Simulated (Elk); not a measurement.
## Band structure of SmO

```
Sm O
1.0
     0.00000    2.48322    2.48322
     2.48322    0.00000    2.48322
     2.48322    2.48322    0.00000
Sm O
1 1
Direct
  0.00000 0.00000 0.00000
  0.50000 0.50000 0.50000
```

Atom numbers follow the list: Sm1, O2.

The cell is the one relaxed in the Materials Project (mp-1611), not relaxed further here; entries there can be hypothetical.

Semilocal functionals without a Hubbard term describe localised f shells poorly; where the shell is localised, the real material differs.

Runs of this kind can end on a higher state of the open shell or of the magnetic order, so this needn't be the ground state of the method.

Spin–orbit coupling is left out, though it moves levels of the heavy atoms by tenths of an eV or more.

Method: Elk 11.2.3 with local patches, DFT, PBE, all-electron APW+lo, Dirac cores, scalar-relativistic bands.

Numerical set-up: a Γ-centred 10×10×10 k mesh, Fermi–Dirac smearing of 0.0544 eV, R·Kmax = 8 on the mean sphere radius, lmax = 10, spin-polarised from start moments Sm1 up, ending with a cell moment of 5.90 μB; no run of a second program bears this one out, and levels, gaps and moments can depend on Elk's basis and start.

Points in fractions of the reciprocal vectors of this cell: Γ (0, 0, 0), X (0.5, 0, 0.5), U (0.625, 0.25, 0.625), K (0.375, 0.375, 0.75), L (0.5, 0.5, 0.5), W (0.5, 0.25, 0.75). The path joins them by straight lines in the order Γ–X–U–K–Γ–L–W–X; legs that retrace an earlier one aren't tabulated. Energies are in eV from the Fermi level.

Problem. Metal or insulator at this level of theory?

Solution. No gap opens: metallic or semimetallic.

Problem. Tabulate bands 4 to 11 of the spin-down channel, counted from the lowest band of the run, along the path.

Solution. 
```json
{"k (1/Å)": "0.00", "point": "Γ", "band 4": "-17.00", "band 5": "-17.00", "band 6": "-4.10", "band 7": "-4.10", "band 8": "-4.10", "band 9": "1.51", "band 10": "2.67", "band 11": "2.67"}
{"k (1/Å)": "0.12", "point": "", "band 4": "-17.01", "band 5": "-16.92", "band 6": "-4.26", "band 7": "-4.11", "band 8": "-4.11", "band 9": "1.66", "band 10": "2.32", "band 11": "2.74"}
{"k (1/Å)": "0.24", "point": "", "band 4": "-17.05", "band 5": "-16.73", "band 6": "-4.65", "band 7": "-4.12", "band 8": "-4.12", "band 9": "1.90", "band 10": "2.02", "band 11": "2.94"}
{"k (1/Å)": "0.36", "point": "", "band 4": "-17.12", "band 5": "-16.56", "band 6": "-5.05", "band 7": "-4.13", "band 8": "-4.13", "band 9": "1.45", "band 10": "2.44", "band 11": "3.16"}
{"k (1/Å)": "0.48", "point": "", "band 4": "-17.20", "band 5": "-16.49", "band 6": "-5.32", "band 7": "-4.12", "band 8": "-4.12", "band 9": "1.00", "band 10": "2.83", "band 11": "3.32"}
{"k (1/Å)": "0.60", "point": "", "band 4": "-17.29", "band 5": "-16.58", "band 6": "-5.37", "band 7": "-4.10", "band 8": "-4.10", "band 9": "0.58", "band 10": "3.09", "band 11": "3.39"}
{"k (1/Å)": "0.72", "point": "", "band 4": "-17.39", "band 5": "-16.84", "band 6": "-5.19", "band 7": "-4.06", "band 8": "-4.06", "band 9": "0.20", "band 10": "3.22", "band 11": "3.44"}
{"k (1/Å)": "0.84", "point": "", "band 4": "-17.47", "band 5": "-17.22", "band 6": "-4.83", "band 7": "-4.00", "band 8": "-4.00", "band 9": "-0.11", "band 10": "3.27", "band 11": "3.47"}
{"k (1/Å)": "0.96", "point": "", "band 4": "-17.54", "band 5": "-17.54", "band 6": "-4.39", "band 7": "-3.95", "band 8": "-3.95", "band 9": "-0.35", "band 10": "3.30", "band 11": "3.48"}
{"k (1/Å)": "1.08", "point": "", "band 4": "-17.59", "band 5": "-17.59", "band 6": "-3.99", "band 7": "-3.91", "band 8": "-3.91", "band 9": "-0.52", "band 10": "3.32", "band 11": "3.49"}
{"k (1/Å)": "1.20", "point": "", "band 4": "-17.62", "band 5": "-17.62", "band 6": "-3.89", "band 7": "-3.89", "band 8": "-3.75", "band 9": "-0.60", "band 10": "3.33", "band 11": "3.49"}
{"k (1/Å)": "1.27", "point": "X", "band 4": "-17.62", "band 5": "-17.62", "band 6": "-3.88", "band 7": "-3.88", "band 8": "-3.72", "band 9": "-0.61", "band 10": "3.34", "band 11": "3.49"}
{"k (1/Å)": "1.32", "point": "", "band 4": "-17.62", "band 5": "-17.60", "band 6": "-3.90", "band 7": "-3.90", "band 8": "-3.72", "band 9": "-0.58", "band 10": "3.33", "band 11": "3.48"}
{"k (1/Å)": "1.43", "point": "", "band 4": "-17.59", "band 5": "-17.45", "band 6": "-4.05", "band 7": "-4.00", "band 8": "-3.75", "band 9": "-0.36", "band 10": "3.31", "band 11": "3.48"}
{"k (1/Å)": "1.54", "point": "", "band 4": "-17.55", "band 5": "-17.22", "band 6": "-4.32", "band 7": "-4.18", "band 8": "-3.79", "band 9": "0.06", "band 10": "3.26", "band 11": "3.46"}
{"k (1/Å)": "1.66", "point": "", "band 4": "-17.48", "band 5": "-16.97", "band 6": "-4.64", "band 7": "-4.42", "band 8": "-3.85", "band 9": "0.64", "band 10": "3.16", "band 11": "3.44"}
{"k (1/Å)": "1.71", "point": "U", "band 4": "-17.44", "band 5": "-16.84", "band 6": "-4.81", "band 7": "-4.54", "band 8": "-3.88", "band 9": "0.97", "band 10": "3.09", "band 11": "3.42"}
{"k (1/Å)": "1.77", "point": "", "band 4": "-17.46", "band 5": "-16.78", "band 6": "-4.90", "band 7": "-4.54", "band 8": "-3.90", "band 9": "1.09", "band 10": "3.06", "band 11": "3.42"}
{"k (1/Å)": "1.89", "point": "", "band 4": "-17.59", "band 5": "-16.61", "band 6": "-5.14", "band 7": "-4.43", "band 8": "-3.97", "band 9": "1.44", "band 10": "2.88", "band 11": "3.43"}
{"k (1/Å)": "2.01", "point": "", "band 4": "-17.77", "band 5": "-16.48", "band 6": "-5.31", "band 7": "-4.29", "band 8": "-4.08", "band 9": "1.88", "band 10": "2.55", "band 11": "3.44"}
{"k (1/Å)": "2.13", "point": "", "band 4": "-17.84", "band 5": "-16.45", "band 6": "-5.35", "band 7": "-4.22", "band 8": "-4.14", "band 9": "2.11", "band 10": "2.35", "band 11": "3.43"}
{"k (1/Å)": "2.25", "point": "", "band 4": "-17.68", "band 5": "-16.54", "band 6": "-5.24", "band 7": "-4.36", "band 8": "-4.02", "band 9": "1.65", "band 10": "2.74", "band 11": "3.41"}
{"k (1/Å)": "2.37", "point": "", "band 4": "-17.51", "band 5": "-16.70", "band 6": "-5.02", "band 7": "-4.49", "band 8": "-3.93", "band 9": "1.25", "band 10": "2.99", "band 11": "3.40"}
{"k (1/Å)": "2.49", "point": "K", "band 4": "-17.44", "band 5": "-16.84", "band 6": "-4.81", "band 7": "-4.54", "band 8": "-3.88", "band 9": "0.97", "band 10": "3.09", "band 11": "3.41"}
{"k (1/Å)": "2.61", "point": "", "band 4": "-17.35", "band 5": "-16.59", "band 6": "-5.16", "band 7": "-4.81", "band 8": "-3.97", "band 9": "1.73", "band 10": "2.88", "band 11": "3.38"}
{"k (1/Å)": "2.73", "point": "", "band 4": "-17.26", "band 5": "-16.38", "band 6": "-5.45", "band 7": "-5.03", "band 8": "-4.04", "band 9": "2.45", "band 10": "2.61", "band 11": "3.33"}
{"k (1/Å)": "2.85", "point": "", "band 4": "-17.17", "band 5": "-16.23", "band 6": "-5.64", "band 7": "-5.18", "band 8": "-4.11", "band 9": "2.30", "band 10": "2.97", "band 11": "3.28"}
{"k (1/Å)": "2.98", "point": "", "band 4": "-17.10", "band 5": "-16.15", "band 6": "-5.72", "band 7": "-5.24", "band 8": "-4.16", "band 9": "2.02", "band 10": "3.21", "band 11": "3.25"}
{"k (1/Å)": "3.10", "point": "", "band 4": "-17.05", "band 5": "-16.15", "band 6": "-5.67", "band 7": "-5.20", "band 8": "-4.18", "band 9": "1.81", "band 10": "3.14", "band 11": "3.37"}
{"k (1/Å)": "3.22", "point": "", "band 4": "-17.01", "band 5": "-16.23", "band 6": "-5.48", "band 7": "-5.06", "band 8": "-4.18", "band 9": "1.70", "band 10": "3.05", "band 11": "3.37"}
{"k (1/Å)": "3.34", "point": "", "band 4": "-16.99", "band 5": "-16.37", "band 6": "-5.20", "band 7": "-4.85", "band 8": "-4.17", "band 9": "1.71", "band 10": "2.95", "band 11": "3.14"}
{"k (1/Å)": "3.46", "point": "", "band 4": "-16.99", "band 5": "-16.56", "band 6": "-4.85", "band 7": "-4.59", "band 8": "-4.15", "band 9": "1.83", "band 10": "2.63", "band 11": "2.84"}
{"k (1/Å)": "3.59", "point": "", "band 4": "-16.99", "band 5": "-16.76", "band 6": "-4.49", "band 7": "-4.35", "band 8": "-4.12", "band 9": "2.05", "band 10": "2.08", "band 11": "2.75"}
{"k (1/Å)": "3.71", "point": "", "band 4": "-16.99", "band 5": "-16.93", "band 6": "-4.21", "band 7": "-4.17", "band 8": "-4.11", "band 9": "1.67", "band 10": "2.35", "band 11": "2.69"}
{"k (1/Å)": "3.83", "point": "Γ", "band 4": "-17.00", "band 5": "-17.00", "band 6": "-4.10", "band 7": "-4.10", "band 8": "-4.10", "band 9": "1.51", "band 10": "2.67", "band 11": "2.67"}
{"k (1/Å)": "3.94", "point": "", "band 4": "-17.00", "band 5": "-16.94", "band 6": "-4.18", "band 7": "-4.15", "band 8": "-4.15", "band 9": "1.65", "band 10": "2.38", "band 11": "2.70"}
{"k (1/Å)": "4.06", "point": "", "band 4": "-17.01", "band 5": "-16.80", "band 6": "-4.40", "band 7": "-4.26", "band 8": "-4.26", "band 9": "2.03", "band 10": "2.14", "band 11": "2.81"}
{"k (1/Å)": "4.18", "point": "", "band 4": "-17.02", "band 5": "-16.61", "band 6": "-4.70", "band 7": "-4.44", "band 8": "-4.43", "band 9": "1.95", "band 10": "2.64", "band 11": "2.95"}
{"k (1/Å)": "4.29", "point": "", "band 4": "-17.04", "band 5": "-16.42", "band 6": "-5.03", "band 7": "-4.64", "band 8": "-4.64", "band 9": "1.89", "band 10": "3.08", "band 11": "3.10"}
{"k (1/Å)": "4.41", "point": "", "band 4": "-17.06", "band 5": "-16.24", "band 6": "-5.37", "band 7": "-4.84", "band 8": "-4.84", "band 9": "1.94", "band 10": "3.19", "band 11": "3.21"}
{"k (1/Å)": "4.52", "point": "", "band 4": "-17.08", "band 5": "-16.10", "band 6": "-5.66", "band 7": "-5.03", "band 8": "-5.03", "band 9": "2.09", "band 10": "3.26", "band 11": "3.29"}
{"k (1/Å)": "4.64", "point": "", "band 4": "-17.10", "band 5": "-15.98", "band 6": "-5.91", "band 7": "-5.19", "band 8": "-5.19", "band 9": "2.32", "band 10": "3.30", "band 11": "3.33"}
{"k (1/Å)": "4.75", "point": "", "band 4": "-17.11", "band 5": "-15.91", "band 6": "-6.07", "band 7": "-5.30", "band 8": "-5.30", "band 9": "2.60", "band 10": "3.33", "band 11": "3.36"}
{"k (1/Å)": "4.87", "point": "", "band 4": "-17.12", "band 5": "-15.87", "band 6": "-6.16", "band 7": "-5.36", "band 8": "-5.36", "band 9": "2.86", "band 10": "3.29", "band 11": "3.34"}
{"k (1/Å)": "4.92", "point": "L", "band 4": "-17.12", "band 5": "-15.86", "band 6": "-6.17", "band 7": "-5.36", "band 8": "-5.36", "band 9": "2.92", "band 10": "3.24", "band 11": "3.34"}
{"k (1/Å)": "4.98", "point": "", "band 4": "-17.12", "band 5": "-15.88", "band 6": "-6.15", "band 7": "-5.36", "band 8": "-5.35", "band 9": "2.91", "band 10": "3.19", "band 11": "3.33"}
{"k (1/Å)": "5.10", "point": "", "band 4": "-17.15", "band 5": "-15.97", "band 6": "-6.01", "band 7": "-5.29", "band 8": "-5.23", "band 9": "2.88", "band 10": "3.00", "band 11": "3.33"}
{"k (1/Å)": "5.22", "point": "", "band 4": "-17.22", "band 5": "-16.11", "band 6": "-5.79", "band 7": "-5.14", "band 8": "-5.01", "band 9": "2.79", "band 10": "2.80", "band 11": "3.34"}
{"k (1/Å)": "5.34", "point": "", "band 4": "-17.36", "band 5": "-16.27", "band 6": "-5.60", "band 7": "-4.88", "band 8": "-4.73", "band 9": "2.59", "band 10": "2.65", "band 11": "3.37"}
{"k (1/Å)": "5.46", "point": "", "band 4": "-17.57", "band 5": "-16.38", "band 6": "-5.46", "band 7": "-4.54", "band 8": "-4.44", "band 9": "2.40", "band 10": "2.45", "band 11": "3.39"}
{"k (1/Å)": "5.58", "point": "", "band 4": "-17.82", "band 5": "-16.45", "band 6": "-5.36", "band 7": "-4.23", "band 8": "-4.18", "band 9": "2.23", "band 10": "2.26", "band 11": "3.43"}
{"k (1/Å)": "5.70", "point": "", "band 4": "-18.04", "band 5": "-16.47", "band 6": "-5.30", "band 7": "-4.02", "band 8": "-4.01", "band 9": "2.12", "band 10": "2.13", "band 11": "3.46"}
{"k (1/Å)": "5.82", "point": "W", "band 4": "-18.13", "band 5": "-16.48", "band 6": "-5.28", "band 7": "-3.94", "band 8": "-3.94", "band 9": "2.08", "band 10": "2.08", "band 11": "3.47"}
{"k (1/Å)": "5.93", "point": "", "band 4": "-17.99", "band 5": "-16.56", "band 6": "-5.18", "band 7": "-3.97", "band 8": "-3.90", "band 9": "1.38", "band 10": "2.67", "band 11": "3.48"}
{"k (1/Å)": "6.05", "point": "", "band 4": "-17.86", "band 5": "-16.77", "band 6": "-4.89", "band 7": "-3.98", "band 8": "-3.84", "band 9": "0.69", "band 10": "3.04", "band 11": "3.47"}
{"k (1/Å)": "6.16", "point": "", "band 4": "-17.75", "band 5": "-17.07", "band 6": "-4.51", "band 7": "-3.95", "band 8": "-3.79", "band 9": "0.09", "band 10": "3.23", "band 11": "3.47"}
{"k (1/Å)": "6.28", "point": "", "band 4": "-17.67", "band 5": "-17.38", "band 6": "-4.14", "band 7": "-3.91", "band 8": "-3.75", "band 9": "-0.35", "band 10": "3.31", "band 11": "3.48"}
{"k (1/Å)": "6.39", "point": "", "band 4": "-17.63", "band 5": "-17.59", "band 6": "-3.91", "band 7": "-3.89", "band 8": "-3.72", "band 9": "-0.58", "band 10": "3.33", "band 11": "3.48"}
{"k (1/Å)": "6.45", "point": "X", "band 4": "-17.62", "band 5": "-17.62", "band 6": "-3.88", "band 7": "-3.88", "band 8": "-3.72", "band 9": "-0.61", "band 10": "3.34", "band 11": "3.49"}
```

Timing: the Elk run behind this (2 atoms in its input) needed 3.8 min on one thread of Arm Neoverse N1. The command was `OMP_NUM_THREADS=1 elk`. The host was shared, so the time is rough.
